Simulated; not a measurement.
# Y3Sn: what symmetry allows forces and stress to be

```
Y Sn
1.0
     0.00000    3.84606    3.84606
     3.84606    0.00000    3.84606
     3.84606    3.84606    0.00000
Y Sn
3 1
Direct
  0.00000 0.00000 0.00000
  0.25000 0.25000 0.25000
  0.72075 0.77925 0.77925
  0.50000 0.50000 0.50000
```

All numbers below come from an electronic-structure code, DFT PBE, scalar-relativistic, plane waves, PAW.

Settings: cutoff 420 eV, Γ-centred mesh 8×8×8 on the computed 4-atom cell, Gaussian smearing of 0.10 eV; no spin polarisation.

This distorted cell has space group Imm2, with 4 operations.

Without a calculation: in which directions can each atom feel a force?

A force must be left unchanged by every operation that keeps its atom in place, so it lies in the space that those operations leave fixed. Atoms that the group maps onto each other feel forces of one size.
| atom | site symmetry | operations at the site | equivalent to atom | allowed force (Cartesian) |
| --- | --- | --- | --- | --- |
| Y1 | mm2 | 4 | 1 | along (1.00, 0.00, 0.00) |
| Y2 | mm2 | 4 | 2 | along (1.00, 0.00, 0.00) |
| Y3 | mm2 | 4 | 3 | along (1.00, 0.00, 0.00) |
| Sn4 | mm2 | 4 | 4 | along (1.00, 0.00, 0.00) |

That leaves 4 independent force components of 12, tied by 1 condition that the forces sum to zero, so 3 remain. A relaxation in this cell that keeps the symmetry moves the atoms in these directions alone.

And the stress tensor?

It must be invariant under the point group, which leaves 3 independent components: xz, xy vanish; yy = zz.

Do the computed values obey this?

Yes. Forces (eV/Å):
```
Y1   0.302  0.000  0.000
Y2   0.075  0.000  0.000
Y3  -0.779  0.000  0.000
Sn4  0.402  0.000  0.000
```

Stress (GPa, compression positive, xx yy zz yz xz xy): -0.05 0.02 0.02 0.19 0.00 0.00. The program imposes the same operations on density, forces and stress, so this confirms the analysis and is no independent test of the calculation.

The PBE single point behind this (4 atoms in its input) took 18 s of wall time on one thread (processor not recorded). The program was a development build.
